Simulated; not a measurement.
**Gd2CCl (R-3m): exact exchange against the cheap answer (a further series)**

Aim: see how the gap and pressure of Gd2CCl (R-3m) move with the amount and range of exact exchange, and what each run costs.

Method: DFT at several levels, plane waves, PAW.

2 further runs of the same task are left out: 2 set aside as unsound or not needed.

## Step 1: The structure to begin with

It takes space group R-3m (No. 166, trigonal). Conventional cell: a = 3.693 Å, b = 3.693 Å, c = 20.616 Å, α = 90.00°, β = 90.00°, γ = 120.00°. C (site symmetry -3m) is surrounded by 6 Gd at 2.50 Å. Cl (site symmetry -3m) has 6 Gd at 3.02 Å as nearest neighbours. Around Gd (site symmetry 3m) lie 3 C at 2.50 Å and 3 Cl at 3.02 Å.

Coordinates:

```xyz
4
Lattice="1.8466 1.0661 6.8719 -1.8466 1.0661 6.8719 0.0000 -2.1323 6.8719" Properties=species:S:1:pos:R:3 pbc="T T T"
C     0.0000    0.0000   10.3079
Cl    0.0000    0.0000    0.0000
Gd    0.0000    0.0000   15.8771
Gd    0.0000    0.0000    4.7387
```

At PBE+U (U_eff = 6 eV on Gd 4f), an earlier run found 1.02 GPa for this cell of 20.294 Å³/atom (8×8×8 mesh), no gap, moments in the atoms' spheres C -0.16; Gd 7.00 μB.

The cell stays fixed from here on.

Levels to run, all on a 6×6×6 mesh: r²SCANh; HSE06 form (fraction 0.3); r²SCAN0 form (fraction 0.15). Hardware: 4 threads of Intel Xeon 6975P-C (Granite Rapids), shared host.

An earlier series ran PBE with U = 6 eV on Gd 4f on this mesh: volume 20.294 Å³/atom, pressure 1.08 GPa, no gap, moments in the atoms' spheres C -0.16; Gd 7.01 μB.

## Step 2: r²SCANh

input.yaml

```yaml
crystal:
  lattice:
    - [1.8466214968, 1.0661474183, 6.8719360681]
    - [-1.8466214968, 1.0661474183, 6.8719360681]
    - [0.0, -2.1322948365, 6.8719360681]
  atoms:
    - { symbol: C, position: [0.5, 0.5, 0.5] }
    - { symbol: Cl, position: [0.0, 0.0, 0.0] }
    - { symbol: Gd, position: [0.7701423941, 0.7701423941, 0.7701423941], spin: 7.72 }
    - { symbol: Gd, position: [0.2298576059, 0.2298576059, 0.2298576059], spin: 7.72 }
basis:
  ecutwfc: 500
  ecutrho_ratio: 4
kpoints:
  mp_grid: { grid: [6, 6, 6] }
hamiltonian:
  xc: r2scanh
scf:
  occupations: { method: gaussian, width: 0.05 }
  n_extra_bands: 21
output:
  forces: true
  stress: true
  eigenvalues: true
  populations: true
  hubbard: { sites: [{ species: Gd, l: f }] }
  dos: { projected: true, de: 0.02 }
magnetization:
  spin_polarized: true
checkpoint:
  read: start.run
  write: ck
  compress: false
  write_wavefunctions: false
  write_every: 100000
```

start.run holds the state of a PBE+U run on this cell.

The run is started by

```
dft run input.yaml --threads 4 --pin off --max-ram 6144MiB --backend cpu --events-out ev --progress --plain --runs-dir out
```

Output:

```text
[... 2 lines left out ...]
checkpoint.read: the saved state has a plane-wave cutoff of 420 eV and this run 500 eV. It starts from the saved density, and keeps saved orbitals only where an evaluate: run saved them
[... 2 lines left out ...]
Warning: checkpoint.read: hamiltonian.xc differs: saved pbe, current r2scanh; the SCF iterates under this deck's functional from the saved state
Warning: checkpoint.read: the saved state's DFT+U term is not this run's: `term`: saved present, current none. As far as this difference goes, the run starts from the state without its orbitals and occupation matrices. It converges under its own deck, and can end on the saved state's solution where another lies lower in energy: compare its result with that of a run that reads no state
Warning: RAYON_NUM_THREADS=4 ignored (pool sized by the plan → 4); use --threads N
basis.fft_grid_basis auto: the FFT boxes are laid along the combinations [[1, 0, -1], [0, 1, -1], [0, 0, 1]] of the cell's own vectors, 3.693, 3.693 and 7.195 Å long. The dense box has 27×27×54 points. Along the cell's own vectors, as sized, it would have 54×54×54, 4.00 times as many. Of the 12 symmetry operations that the crystal satisfies within crystal.symmetry.tolerance (time reversal apart; of a slab, those that keep its plane) the dense box along the cell's own vectors carries 12, and the one as laid loses 8 of those. basis.fft_grid_basis: typed keeps the cell's own vectors: state it where this run's energies or levels are differenced outside the engine with another run's, or held beside a run that keeps those vectors.
Gd: projections on atomic orbitals take those of the free atom [Kr 4d10] 4f7 5s2 5p6 5d1 6s2, of charge +0.00 (hamiltonian.pseudopotentials.projection_atoms); the dataset's partial waves leave at most 2.5e-4 of an orbital's norm unspanned inside its sphere
scf.n_extra_bands = 21 over 24 filled bands (N_el = 47.0): the run solves 45 bands
Engine: dft, x86_64-unknown-linux-gnu
Pseudopotentials: kind: paw
Pseudopotential: C, paw, valence charge 4, recommended cutoff 500 eV (meta_gga), C.paw
Pseudopotential: Cl, paw, valence charge 7, recommended cutoff 500 eV (meta_gga), Cl.paw
Pseudopotential: Gd, paw, valence charge 18, recommended cutoff 500 eV (meta_gga), Gd.paw
Functional definition: r2SCANh
  parameter a = 0.1
  parameter k0 = 0.174
  parameter k1 = 0.065
  parameter a1 = 4.9479
  exchange = (1 - a)*r2scan_x(k0 = k0, k1 = k1, a1 = a1) + a*exact_x
  correlation = r2scan_c
Crystal: 4 atoms, lattice volume = 81.176 Å³
Basis set: ecut = 500 eV, 2053 PW (Γ), FFT grids on a1−a3, a2−a3, a3, exchange–correlation on 108×108×216 points (64 copies of the dense FFT grid, shifted against one another)
Bands: 45, of which v1, the nominal top of the filled ones, is band 24 counted from 1 (23 counted from 0)
Symmetry: 12 space group operations
Space group: R-3m (ITA 166), of the structure as read, at distance tolerance 4.3e-5 Å
Magnetic group: BNS 166.97 (UNI 1327), of the structure as read, at distance tolerance 4.3e-5 Å
k-points: 32 of 216
Non-local potential: C, projectors of the file, l = 0: 2, l = 1: 2, l = 2: 1
Non-local potential: Cl, projectors of the file, l = 0: 2, l = 1: 2, l = 2: 2
Non-local potential: Gd, projectors of the file, l = 0: 3, l = 1: 2, l = 2: 2, l = 3: 3
PAW form: soft (Blöchl's): semilocal exchange-correlation on the pseudo side does not see the compensation charge
PAW frozen core: C, regenerated for the run's functional, and the local potential with it (the file was generated under x = pbe(κ = 0.804, μ = 0.2195149727645171), c = pbe(β = 0.06672455060314922))
PAW frozen core: Cl, regenerated for the run's functional, and the local potential with it (the file was generated under x = pbe(κ = 0.804, μ = 0.2195149727645171), c = pbe(β = 0.06672455060314922))
PAW frozen core: Gd, regenerated for the run's functional, and the local potential with it (the file was generated under x = pbe(κ = 0.804, μ = 0.2195149727645171), c = pbe(β = 0.06672455060314922))
PAW one-centre angular grid: C, 302 points (default); XC on 239 of its mesh's 2573 points in the sphere
PAW one-centre angular grid: Cl, 302 points (default); XC on 160 Gauss nodes
PAW one-centre angular grid: Gd, 2702 points (default); XC on 224 Gauss nodes
Initial density: read from a saved state, or passed on in memory by an earlier SCF of this step, an earlier step, the calling program or the single point that the run made first
Starting moments: Σ|m| = 15.44 μB on 2 of 4 sites; this step starts from the density that it was given
Initial wavefunctions: pseudopotential atomic-orbital guess
Functional: x = 0.9 r2scan + 0.1 exact, c = r2scan; τ floored in thin density (d = 2e-4 eV/Å³)
Frozen-core exchange: fock
iter 1 solved again at ethr=7.92e-5 eV; its pass at ethr=1.00e-1 eV (dr2=3.72e-2 eV) is discarded
SCF iter   1: F=—  HF=-20030.514205 eV  |F-HF|=—  |Δ(HF+E_count)|=         —  Δρ=7.32e-3 (↑7.32e-3 ↓2.60e-3)  dr2=4.37e-2  dr2_τ=1.02e0  dr2_m=1.09e-2  M=14.607 μB ∫|m|=14.903 μB  β_m=0.30  ethr=7.92e-5  ⟨swp⟩=4.4  Hψ=14306  notcnv=0
preconditioner: auto → none  [insulator: Δε(μ)=0.118 eV  Ē_g=16.524 eV  σ=0.050 eV  W_gap=0.90  n_scr=28 (ndim 8)  ℏωp=27.0 eV  f_vac=0.000  D(μ)=0.30/eV (n_scr^D=0)]
SCF iter   2: F=—  HF=-20030.952602 eV  |F-HF|=—  |Δ(HF+E_count)|=   4.38e-1  Δρ=3.35e-3 (↑3.27e-3 ↓3.35e-3)  dr2=1.15e-2  dr2_τ=7.16e-4  dr2_m=4.59e-3  M=14.622 μB ∫|m|=14.997 μB  β_m=0.41  ethr=7.92e-5  ⟨swp⟩=4.2  Hψ=9199  notcnv=0
SCF iter   3: F=—  HF=-20030.953978 eV  |F-HF|=—  |Δ(HF+E_count)|=   1.38e-3  Δρ=1.58e-3 (↑1.58e-3 ↓1.52e-3)  dr2=3.85e-3  dr2_τ=1.46e-4  dr2_m=8.17e-4  M=14.625 μB ∫|m|=15.014 μB  β_m=0.51  ethr=2.08e-5  ⟨swp⟩=3.0  Hψ=7285  notcnv=0
SCF iter   4: F=—  HF=-20030.955551 eV  |F-HF|=—  |Δ(HF+E_count)|=   1.57e-3  Δρ=8.55e-4 (↑3.91e-4 ↓8.55e-4)  dr2=3.80e-3  dr2_τ=5.91e-5  dr2_m=1.27e-4  M=14.627 μB ∫|m|=15.023 μB  β_m=0.44  ethr=4.09e-6  ⟨swp⟩=3.4  Hψ=5709  notcnv=0
iter 5 solved again at ethr=1.19e-7 eV; its pass at ethr=3.67e-6 eV (dr2=5.60e-5 eV) is discarded
SCF iter   5: F=—  HF=-20030.955371 eV  |F-HF|=—  |Δ(HF+E_count)|=   1.79e-4  Δρ=3.27e-4 (↑3.27e-4 ↓2.64e-4)  dr2=2.18e-3  dr2_τ=4.25e-6  dr2_m=4.72e-5  M=14.628 μB ∫|m|=15.027 μB  β_m=0.46  ethr=1.19e-7  ⟨swp⟩=3.8  Hψ=9720  notcnv=0
SCF iter   6: F=—  HF=-20030.955467 eV  |F-HF|=—  |Δ(HF+E_count)|=   9.57e-5  Δρ=1.50e-4 (↑1.16e-4 ↓1.50e-4)  dr2=4.74e-6  dr2_τ=4.57e-7  dr2_m=1.17e-5  M=14.629 μB ∫|m|=15.031 μB  β_m=0.73  ethr=1.19e-7  ⟨swp⟩=3.7  Hψ=5202  notcnv=0
SCF iter   7: F=—  HF=-20030.955509 eV  |F-HF|=—  |Δ(HF+E_count)|=   4.21e-5  Δρ=4.21e-5 (↑3.71e-5 ↓4.21e-5)  dr2=2.61e-6  dr2_τ=4.95e-8  dr2_m=8.14e-7  M=14.630 μB ∫|m|=15.036 μB  β_m=0.75  ethr=1.01e-8  ⟨swp⟩=4.5  Hψ=8537  notcnv=0
SCF iter   8: F=—  HF=-20030.955512 eV  |F-HF|=—  |Δ(HF+E_count)|=   2.47e-6  Δρ=1.74e-5 (↑1.74e-5 ↓1.04e-5)  dr2=2.59e-7  dr2_τ=9.72e-9  dr2_m=1.09e-7  M=14.631 μB ∫|m|=15.037 μB  β_m=0.75  ethr=5.56e-9  ⟨swp⟩=3.6  Hψ=4975  notcnv=0
[... 1 line left out ...]
SCF 1 converged in 9 iterations: F = -20030.955512 eV  dr2 = 1.79e-8
  Residual-converged pass: ⟨swp⟩=3.0  Hψ=4691  notcnv=0  max |occ|·‖R‖ = 6.7e-6 eV (tolerance 6.7e-6 eV)  dr2=1.79e-8  dr2_τ=1.62e-9  dr2_m=1.92e-8  dr2_onsite=3.62e-9  max |Δocc| = 1.6e-10
hybrid outer 1: dexx = +1.045e-2 eV, tail = 4.49e-3 eV
[... 2 lines left out ...]
Frozen-core exchange: fock
[... 2 lines left out ...]
spin=Collinear: Kerker preconditioning applied to the charge; magnetization (m = ρ↑ − ρ↓) channel mixes plain (no charge-response kernel on spin).
[... 9 lines left out ...]
SCF 2 converged in 10 iterations: F = -20030.968156 eV  dr2 = 3.88e-11
  Residual-converged pass: ⟨swp⟩=3.4  Hψ=5428  notcnv=0  max |occ|·‖R‖ = 2.7e-7 eV (tolerance 2.7e-7 eV)  dr2=3.96e-11  dr2_τ=2.81e-13  dr2_m=5.10e-13  dr2_onsite=3.87e-12  max |Δocc| = 7.6e-13
hybrid outer 2: dexx = +2.070e-3 eV, tail = 4.20e-3 eV, Δε = 1.15e-1 eV (about 1.58e-1 eV left of the loop's levels), ΔF = 1.24e-2 eV/Å (tail 1.31e-1)
Frozen-core exchange: fock
[... 10 lines left out ...]
SCF 3 converged in 9 iterations: F = -20030.971436 eV  dr2 = 5.09e-12
  Residual-converged pass: ⟨swp⟩=3.0  Hψ=4925  notcnv=0  max |occ|·‖R‖ = 2.6e-7 eV (tolerance 2.7e-7 eV)  dr2=4.98e-12  dr2_τ=6.53e-13  dr2_m=2.01e-11  dr2_onsite=1.90e-12  max |Δocc| = 5.7e-13
hybrid outer 3: dexx = +6.457e-4 eV, tail = 9.39e-4 eV, Δε = 9.63e-2 eV (about 9.46e-2 eV left of the loop's levels), ΔF = 1.47e-2 eV/Å (tail 1.11e-1)
Frozen-core exchange: fock
[... 3 lines left out ...]
SCF 4 stopped early in 2 iterations: F = -20030.972403 eV  dr2 = 5.07e-6
  Residual-converged pass: ⟨swp⟩=3.0  Hψ=4880  notcnv=0  max |occ|·‖R‖ = 6.5e-6 eV (tolerance 6.7e-6 eV)  dr2=5.07e-6  dr2_τ=1.52e-8  dr2_m=1.87e-7  dr2_onsite=1.02e-7  max |Δocc| = 2.5e-12
hybrid outer 4: dexx = +9.871e-5 eV, tail = 2.27e-4 eV, Δε = 4.67e-2 eV (about 4.96e-2 eV left of the loop's levels), ΔF = 6.30e-3 eV/Å (tail 2.37e-2)
Frozen-core exchange: fock
[... 13 lines left out ...]
SCF 5 converged in 11 iterations: F = -20030.972504 eV  dr2 = 1.28e-11
  Residual-converged pass: ⟨swp⟩=3.4  Hψ=5775  notcnv=0  max |occ|·‖R‖ = 2.6e-7 eV (tolerance 2.7e-7 eV)  dr2=1.25e-11  dr2_τ=9.10e-12  dr2_m=9.06e-11  dr2_onsite=8.87e-12  max |Δocc| = 7.8e-13
hybrid outer 5: dexx = +5.976e-7 eV, tail = 2.08e-8 eV, Δε = 2.36e-2 eV (about 2.32e-3 eV left of the loop's levels), ΔF = 1.09e-3 eV/Å (tail 1.11e-4)
this state was not tested for a lower state beside it, because the functional holds exact exchange (a hybrid, or Hartree-Fock), whose exchange loop this test does not read (fock_operator); the stability check (scf.self_checks: high) cannot read this state: a pseudopotential is PAW: the check reads norm-conserving sets alone
hybrid SCF converged: 5 outer / 41 inner (+0 warm-up), last move |dexx| = 5.98e-7 eV, tail = 2.08e-8 eV
Magnetization: 14.7222 μB (30.8611 up, 16.1389 down)
Absolute magnetization: 15.1881 μB (∫|ρ↑−ρ↓|, with the PAW one-centre terms)
Spin contamination: 0.0588 ħ² per cell (⟨S²⟩ above its minimum at these occupations)
Per-site moments (μB) at R_I (Å): [(-0.225399781714325, 1.0307377682534475), (0.008579070813918335, 1.2441765917125114), (7.059531221238759, 1.030737768253448), (7.05953122123876, 1.0307377682534475)]
Free energy (F): -20030.972504 eV
Frozen-core exchange: fock
Harris-Foulkes:  -20030.972504 eV  (|F-HF|=9.46e-11)
Internal energy: -20030.972112 eV  (E = F + TS)
E sigma→0 (E₀):  -20030.972308 eV
Entropy (-TS):   -0.000392 eV (-0.098 meV/atom)
Fermi energy:    13.653324 eV
--- Per-component energies (eV) ---
  E_band       = -47.261127
  E_kinetic    = 1058.478506
  E_local      = -4577.708076  (includes V_loc(G=0)·N_el)
  E_nonlocal   = 621.060709
  E_hartree    = 1904.636423
  E_xc         = -551.351691
  E_vxc        = -696.404105  (∫ρ·V_xc dr)
  E_exx        = -64.077596  (= α·E_x^exact, valence–valence)
  E_paw        = -13690.022683  (= ΣΔE_a)
  E_vpaw       = -168.956500  (= ΣTr[D̂ρ^β])
  E_aug_tail   = 0.000039  (compensation charges beyond the density's cutoff)
  E_vtau       = 35.150563  (kinetic-family band-sum trace: ∫τ·v_τ [+ j·A + Jᵃ·Aᵃ] dr)
  E_ewald      = -4732.820657
  E_core_change = 0.832915  (= ΣΔE_core)
  E_smearing   = -0.000392  (= −TS)
  E_closure    = 0.000000  (closes the sum)
  Σ components = -20030.972504   (vs F -20030.972504, Δ=0.00e0)
--- Forces (eV/Å), atoms counted from 1 ---
  atom   1  C     -0.00000000    -0.00000000    -0.00000000
  atom   2  Cl    -0.00000000     0.00000000    -0.00000000
  atom   3  Gd     0.00000000     0.00000000     0.25271831
  atom   4  Gd    -0.00000000    -0.00000000    -0.25271831
  max |Σ_I F_I| component: 4.63e-18 eV/Å
--- Stress (GPa, compression-positive) ---
        0.155262       0.000000       0.000000
        0.000000       0.155262      -0.000000
        0.000000      -0.000000      -0.986619
  P = ⅓ Tr σ = -0.2254 GPa (-2.254 kbar)
--- Band table (eV; the first three rows and the last of 64) ---
[... 4 lines left out ...]
--- Löwdin populations: 4 sites ---
  site symbol       q [e]    m [muB]
     0      C      4.7357    -0.2779
     1     Cl      7.2424    -0.0020
     2     Gd     17.4643     7.4927
     3     Gd     17.4643     7.4927
  spilling = 0.001983 (of n_electrons = 47.000000)
--- Occupation matrices: 2 shells (Löwdin-built; ε = 2.00e-2, provisional) ---
  Gd2 f_4F: site group C3v (3m)
  Gd2 f_4F up     Tr n = 6.9931  λ = 0.998 0.999 0.999 0.999 0.999 0.999 0.999  [7× z3 0.14 E(0.57)]
  Gd2 f_4F dn     Tr n = 0.0451  λ = 0.001 0.004 0.004 0.006 0.008 0.011 0.011  [7× z3 0.14 E(0.57)]
  Gd3 f_4F: site group C3v (3m)
  Gd3 f_4F up     Tr n = 6.9931  λ = 0.998 0.999 0.999 0.999 0.999 0.999 0.999  [7× z3 0.14 E(0.57)]
  Gd3 f_4F dn     Tr n = 0.0451  λ = 0.001 0.004 0.004 0.006 0.008 0.011 0.011  [7× z3 0.14 E(0.57)]
  Tr n, λ and their labels are of the run-group-symmetrised matrices; stabiliser: 12 of 24 elements of G0×{1,Θ} (closed), max defect 4.0e-15 at τ = 4.2e-3
```

Run time: 2.7 min. Hardware: 4 threads of Intel Xeon 6975P-C (Granite Rapids), shared host; peak memory 4.8 GiB.

Read off: volume 20.294 Å³/atom, pressure -0.23 GPa, a metal on this mesh, moments in the atoms' spheres C -0.23; Gd 7.06 μB.

States per cell in windows of 1 eV (zero at the Fermi level), total and by projection:

| from | to | up | down | Gd 4f | Gd 5d | C 2p |
| --- | --- | --- | --- | --- | --- | --- |
| -7 | -6 | 14.00 | 0.23 | 13.53 | 0.06 | 0.03 |
| -6 | -5 | 0.00 | 0.00 | 0.00 | 0.00 | 0.00 |
| -5 | -4 | 0.08 | 0.00 | 0.00 | 0.04 | 0.03 |
| -4 | -3 | 1.03 | 0.89 | 0.03 | 0.71 | 0.89 |
| -3 | -2 | 1.88 | 2.11 | 0.07 | 1.38 | 2.25 |
| -2 | -1 | 0.26 | 0.00 | 0.00 | 0.23 | 0.02 |
| -1 | 0 | 0.62 | 0.08 | 0.00 | 0.61 | 0.05 |
| 0 | 1 | 0.42 | 0.72 | 0.04 | 0.97 | 0.02 |
| 1 | 2 | 1.09 | 1.09 | 0.24 | 1.50 | 0.05 |
| 2 | 3 | 1.73 | 4.11 | 2.86 | 2.14 | 0.13 |
| 3 | 4 | 1.61 | 11.33 | 9.89 | 2.12 | 0.19 |
| 4 | 5 | 1.94 | 1.85 | 0.43 | 2.29 | 0.24 |
| 5 | 6 | 1.44 | 1.82 | 0.18 | 1.82 | 0.29 |

Below -7 eV the file holds 5.8 more states, down to its end at -10 eV.

The projection uses the shells of the potentials' files: it has no valence p orbitals on Gd, so such weight is missing from the shares.

The shells' filling, with natural orbitals sorted by occupation:

| shell | channel | electrons | over 0.8 | 0.2 to 0.8 | under 0.2 |
| --- | --- | --- | --- | --- | --- |
| Gd 4f (atom 3) | up | 6.99 | 7 | 0 | 0 |
| Gd 4f (atom 3) | down | 0.05 | 0 | 0 | 7 |

(Continued in part 2 of 3.)
